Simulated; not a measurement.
Relaxed bulk In$_{2}$O$_{3}$:

Space group R-3c:H (No. 167). a = 5.512 Å, b = 5.512 Å, c = 14.537 Å, α = 90.00°, β = 90.00°, γ = 120.00°
```
atom site symmetry x y z
  In   12c        3.  0.6667  0.3333  0.1908
   O   18e        .2  0.6292  0.6667  0.4167
```

Miller indices refer to the conventional cell of R-3c (No. 167), a = 5.512 Å, b = 5.512 Å, c = 14.537 Å, α = 90.00°, β = 90.00°, γ = 120.00°. The bulk's gap is 1.11 eV.

Consider the (001) slab of 16 planes, 12.1 Å thick with 15 Å of vacuum as cut; outer planes O (top) and O (bottom), all atoms relaxed.

The calculation used an electronic-structure code, DFT PBEsol, scalar-relativistic, plane waves, PAW. Plane waves to 420 eV, a k mesh through Γ of 6×6×1 on the computed 28-atom cell and Gaussian smearing (0.05 eV); no spin polarisation. The cell repeats along c with a dipole correction in the vacuum.

The slab isn't stoichiometric (In5O9), so its surface energy depends on the chemical potentials; it is given with the excess atoms taken from the element's standard state, a limit at which the compound may itself be unstable, so the figure can be too low. This cut of an insulator is polar or leaves open shells, so the slab is metallic here; real surfaces compensate by reconstruction or adsorbates.

Task: Give the surface energy with the excess atoms taken from the elements.

Result: 3.57 J/m².

Task: Predict the gap of the slab on the mesh.

Result: None (metal or semimetal).

Task: Give the work function.

Result: 8.58 eV.

Task: The top two planes lie 0.861 Å apart in the bulk. How does relaxation change this?

Result: The spacing becomes 0.904 Å (+5.0 %).

Spin polarisation was left out, and a magnetic state may lie lower.

The reference crystal is a form of In2O3, which isn't its usual structure.

Run times: 6 of the runs behind this took 4.8 s to 2.7 min of wall time each (median 34 s), on 1 to 4 threads of Intel Xeon 6975P-C (Granite Rapids) or Intel Xeon Platinum 8488C (Sapphire Rapids), where recorded. Among them: PBEsol single point (2 runs, 10 to 28 atoms), 23 to 26 s each on 2 to 4 threads; PBEsol cell relaxation (10 atoms), 52 s on 2 threads; PBEsol relaxation (28 atoms), 2.7 min on 4 threads. Each time covers all that its run computed. Some hosts were shared, and the program was a development build.
